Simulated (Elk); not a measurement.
**MnPt: near-edge spectrum at the Mn L2,3 edge**

```
Mn Pt
1.0
     2.95072    0.00000    0.00000
     0.00000    2.95072    0.00000
     0.00000    0.00000    3.45371
Mn Pt
1 1
Direct
  0.00000 0.00000 0.00000
  0.50000 0.50000 0.50000
```

Atom numbers follow the list: Mn1, Pt2.

Conventional cell: a = 2.951 Å, b = 2.951 Å, c = 3.454 Å, α = 90.00°, β = 90.00°, γ = 90.00°. Mn (atom 1) has 8 Pt at 2.71 Å and 4 Mn at 2.95 Å as nearest neighbours. Pt (atom 2) has 8 Mn at 2.71 Å and 4 Pt at 2.95 Å as nearest neighbours.

Structure from Materials Project entry mp-1670 (possibly hypothetical), not relaxed further.

Runs of this kind can end on a higher state of the open shell or of the magnetic order, so this needn't be the ground state of the method.

Theory: DFT, PBE, all-electron APW+lo, Dirac cores, scalar-relativistic bands with second-variational spin-orbit coupling (Elk 11.2.3 with local patches).

Sampling and basis: a Γ-centred 11×11×10 k mesh, Fermi–Dirac smearing of 0.272 eV, R·Kmax = 8 on the mean sphere radius, lmax = 10, spin-polarised from start moments Mn1 up, Pt2 up, magnetisation along z, ending with a spin moment of 4.08 μB in the cell; no run of a second program bears this one out, and levels, gaps and moments can depend on Elk's basis and start; Elk's second-variational spin–orbit coupling lacks p1/2 local orbitals, so p splittings of heavy atoms come out low, by 10 to 20 %.

The Mn 2p shell is put among the bands by a local orbital, and Im ε is summed over dipole transitions between independent particles: no core hole and no many-body shifts, Lorentzian width 0.27 eV, then smoothed by a Gaussian of σ = 0.45 eV. The mean is that of the xx, yy and zz components. Energies count from the threshold (the core level to the lowest empty state), 619 eV on the Kohn–Sham scale; measured edges lie higher. Transitions from the deeper spin–orbit partner start 10.8 eV higher, and overlap the range shown. Heights depend on the basis, and the smearing of the occupations adds weight just under the threshold. Peak positions grow less certain, by 1 to 2 eV, past some 12 eV over an onset, and fine ripples come from the finite k mesh.

Intensity scaled to 100 at the maximum of the mean:

| E − threshold (eV) | mean | E ∥ x | E ∥ y | E ∥ z |
| --- | --- | --- | --- | --- |
| -1.5 | 4 | 4 | 4 | 4 |
| -0.7 | 9 | 9 | 9 | 9 |
| 0.1 | 28 | 29 | 29 | 26 |
| 0.9 | 65 | 67 | 67 | 60 |
| 1.7 | 95 | 94 | 94 | 99 |
| 2.4 | 94 | 90 | 90 | 100 |
| 3.2 | 59 | 59 | 59 | 58 |
| 4.0 | 33 | 33 | 33 | 32 |
| 4.8 | 21 | 21 | 21 | 21 |
| 5.6 | 16 | 16 | 16 | 17 |
| 6.4 | 15 | 14 | 14 | 16 |
| 7.1 | 14 | 14 | 14 | 14 |
| 7.9 | 13 | 13 | 13 | 12 |
| 8.7 | 12 | 13 | 13 | 11 |
| 9.5 | 13 | 14 | 14 | 12 |
| 10.3 | 17 | 18 | 18 | 16 |
| 11.1 | 30 | 31 | 31 | 27 |
| 11.9 | 46 | 47 | 47 | 42 |
| 12.6 | 54 | 53 | 53 | 56 |
| 13.4 | 46 | 44 | 44 | 49 |
| 14.2 | 29 | 29 | 29 | 29 |
| 15.0 | 21 | 21 | 21 | 21 |
| 15.8 | 18 | 18 | 18 | 18 |
| 16.6 | 16 | 16 | 16 | 16 |
| 17.3 | 14 | 13 | 13 | 15 |

Task: List the distinct peaks of the mean spectrum (prominence of 5 units or more within this range), on the full energy grid.

Result: 2.0 eV (100), 12.6 eV (54).

The Elk run behind this (2 atoms in its input) took 32 min (wall time) on one thread (processor not recorded).
